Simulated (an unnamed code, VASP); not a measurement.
**LuH2: VASP beside the unnamed code**

The input INCAR:

```
SYSTEM = LuH2
  PREC = Accurate
  ENCUT = 520
  EDIFF = 1E-6
  ISMEAR = -1
  SIGMA = 0.05
  LREAL = .FALSE.
  LASPH = .TRUE.
  NELM = 100
  ALGO = Normal
  ISIF = 2
  LWAVE = .FALSE.
  LCHARG = .FALSE.
  GGA = PS
  NBANDS = 20
```

KPOINTS

```
regular mesh
0
G
  9 9 9
  0 0 0
```

Contents of POSCAR:

```
LuH2
1.0
    0.0000000000      2.4651284426      2.4651284426
    2.4651284426      0.0000000000      2.4651284426
    2.4651284426      2.4651284426      0.0000000000
Lu H
1 2
Direct
    0.0000000000      0.0000000000      0.0000000000
    0.7500000000      0.7500000000      0.7500000000
    0.2500000000      0.2500000000      0.2500000000
```

The input input.yaml:

```yaml
crystal:
  lattice:
    - [0.0, 2.4651284426, 2.4651284426]
    - [2.4651284426, 0.0, 2.4651284426]
    - [2.4651284426, 2.4651284426, 0.0]
  atoms:
    - { symbol: Lu, position: [0.0, 0.0, 0.0] }
    - { symbol: H, position: [0.75, 0.75, 0.75] }
    - { symbol: H, position: [0.25, 0.25, 0.25] }
hamiltonian:
  xc: pbesol
  pseudopotentials: { kind: paw }
kpoints:
  mp_grid: { grid: [9, 9, 9] }
scf:
  occupations: { method: fermi_dirac, width: 0.05 }
output:
  forces: true
  stress: true
  eigenvalues: true
```

Alike in both runs: task single point; functional PBEsol; k mesh 9 × 9 × 9; occupations fermi-dirac, width 0.05 eV; no spin polarisation.

|  | VASP | unnamed code |
| --- | --- | --- |
| version | VASP 6.6.1 | unnamed code |
| potentials or method | VASP PAW PBE potentials, release 64 (Lu, H) | unnamed-code PAW |
| plane-wave cutoff (eV) | 520 | 420 |
| valence electrons in the cell | 27 | 27 |

|  | VASP | unnamed code | unnamed code less VASP |
| --- | --- | --- | --- |
| gap on the k mesh at the Fermi level (eV) | none | none | - |
| pressure (GPa) | 2.1 | 1.7 | -0.39 |

A gap of «none» marks a metal or a gap that the smearing closes. With one functional, cell and mesh, what is left measures potentials, basis and numerics.

Caveats: the PAW data sets were made with another functional, which shifts forces and pressure a little (VASP); the PAW data sets come from PBE, with cores solved anew for the run's functional, which leaves a small shift of forces and pressure (unnamed code). Spin-orbit coupling is left out, which matters for the levels of Lu.

Run times:

- unnamed code: 0.74 s of wall time on 2 threads of an Arm Neoverse V2, started by `dft run input.yaml --threads 2 --pin off --max-ram 5632MiB --backend cpu --events-out ev --progress --plain --runs-dir out`.

Each time is that of a single run on a shared host, so it is rough. A run may also have computed things that aren't shown. The unnamed code was a development build.
